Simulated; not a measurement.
ZrSiS:

```xyz
6
Lattice="3.5440 0.0000 0.0000 0.0000 3.5440 0.0000 0.0000 0.0000 8.0550" Properties=species:S:1:pos:R:3 pbc="T T T"
Zr    1.7720    0.0000    5.8600
Zr    0.0000    1.7720    2.1950
S     1.7720    0.0000    3.0448
S     0.0000    1.7720    5.0102
Si    1.7720    1.7720    0.0000
Si    0.0000    0.0000    0.0000
```

Base run:

```yaml
Program: an electronic-structure code
Functional: BLYP
Potentials_or_basis: built-in PAW
Cutoff: "420 eV (not typed: the program's choice for these potentials)"
k_mesh: 8 × 8 × 4
Occupations: fermi-dirac, width 0.05 eV
Spin: no spin polarisation
```

Its results: band gap on the k mesh none (metal or under the smearing width); pressure 8.7 GPa; largest force 0.381 eV/Å.

Problem. After a change of settings the same cell gave: band gap on the k mesh none (metal or under the smearing width); pressure -2.4 GPa; largest force 0.251 eV/Å. Which change was it?
A. functional from BLYP to RPBE
B. functional from BLYP to revPBE
C. functional from BLYP to PBEsol

Solution. C.

PBEsol binds more tightly than BLYP, so the same cell stands under less pressure.

Caveats: the PAW data sets come from PBE, with cores solved anew for the run's functional, which leaves a small shift of forces and pressure.

Wall-clock times with 6 atoms in the input: RPBE band structure, 4.4 s; BLYP band structure, 4.5 s; PBEsol band structure, 4.5 s; revPBE band structure, 6.3 s. They ran on 2 threads of Intel Xeon 6975P-C (Granite Rapids). Each time covers all that its run computed. The hosts were shared, and the program was a development build.
